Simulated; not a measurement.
Runs of the program on TlFe2S2. The structure is tetragonal, space group I4/mmm (No. 139). Conventional cell: a = 3.626 Å, b = 3.626 Å, c = 14.529 Å, α = 90.00°, β = 90.00°, γ = 90.00°. Around Tl (site symmetry 4/mmm) lie 8 S at 3.34 Å and 4 Tl at 3.63 Å. Fe (site symmetry -4m2) has 4 S at 2.35 Å and 4 Fe at 2.56 Å as nearest neighbours. S (site symmetry 4mm) has 4 Fe at 2.35 Å as nearest neighbours. The cell comes from a database or a generator and needn't be the stable form of this composition.

```tsv
level	U	hubbard projectors	double counting	gap on the mesh (eV)	pressure (GPa)	moment (μB)	largest force (eV/Å)
LDA+U	Fe d U = 1 eV	ortho-atomic (the default)	fll (the default)	none	-6.6	5.87	0.41
LDA	-	-	-	none	(a)	5.42	0.84
LDA+U	Fe d U = 4 eV	ortho-atomic (the default)	fll (the default)	none	1.4	6.69	0.45
LDA+U	Fe d U = 2 eV	ortho-atomic (the default)	fll (the default)	none	-4.7	6.24	(b)
LDA+U	Fe d U = 3 eV	ortho-atomic (the default)	fll (the default)	none	-2.1	6.28	0.04
```

Alike in all rows: task band structure; potentials or basis built-in PAW; spin collinear, ferromagnetic start; cell as given; k mesh 10 × 10 × 10; cutoff (eV) 420; smearing fermi-dirac 0.05 eV.

Estimate the missing entries.

(a) -8.6; (b) 0.14.

Caveats: spin-orbit coupling is left out, which moves the levels of the heavy elements; only a ferromagnetic start was run, and an antiferromagnetic order may lie lower in energy; the PAW data sets come from PBE, with cores solved anew for the run's functional, which leaves a small shift of forces and pressure; the magnetic or orbital state may not be the lowest (some runs).

A k mesh can miss the band edges, and the runs leave out spin-orbit coupling on Tl.

A gap of «none» marks a metal or a gap under the smearing width.

Wall-clock times with 5 atoms in the input: LDA band structure, 55 s; LDA+U band structure (4 runs), 61 s to 5 min each. They ran on 2 threads of Arm Neoverse V1. Launch command: `dft run input.yaml --threads 2 --pin off --max-ram 5632MiB --backend cpu --events-out ev --progress --plain --runs-dir out`. This isn't a like-for-like benchmark. The hosts were shared, and the program was a development build.
